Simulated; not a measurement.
**MgTe: the effect of functional**

The system is MgTe.

```
CELL_PARAMETERS angstrom
4.54993 0.00000 0.00000
-2.27497 3.94036 0.00000
0.00000 0.00000 7.37854
ATOMIC_POSITIONS crystal
Te 0.66667 0.33333 0.88500
Te 0.33333 0.66667 0.38500
Mg 0.66667 0.33333 0.50000
Mg 0.33333 0.66667 0.00000
```

The cell isn't the ideal one: volume scaled by 1.02.

Alike in all runs:

| Quantity | Value |
| --- | --- |
| Program | unnamed code |
| Task | single point |
| Potentials or basis | all-electron LAPW, scalar-relativistic |
| Basis error allowed | 0.002 eV/atom |
| k mesh | 7 × 7 × 4 |
| Occupations | fermi-dirac, width 0.05 eV |
| Spin | no spin polarisation |

| functional | cutoff | gap on the mesh (eV) | pressure (GPa) | largest force (eV/Å) |
| --- | --- | --- | --- | --- |
| LDA | 189 eV (chosen from the basis error) | 2.23 | -0.8 | 0.21 |
| PBEsol | 188 eV (chosen from the basis error) | ? | ? | ? |
| r2SCAN | 188 eV (chosen from the basis error) | 3.18 | 0.9 | 0.23 |

Q: What does the run with functional PBEsol give?

A: gap on the mesh 2.35 eV; pressure 0.4 GPa; largest force 0.21 eV/Å.

Caveats: spin-orbit coupling is left out, which moves the levels of the heavy elements; an odd mesh through Γ misses points on the zone boundary, where band edges often lie (some runs).

Wall-clock times with 4 atoms in the input: PBEsol single point, 19 s; LDA single point, 20 s; r2SCAN single point, 23 s. They ran on 2 threads of Arm Neoverse V1. Launch command: `dft run input.yaml --threads 2 --pin off --max-ram 6144MiB --backend cpu --events-out ev --progress --plain --runs-dir out`. This isn't a like-for-like benchmark. The hosts were shared, so the times are rough. The program was a development build.
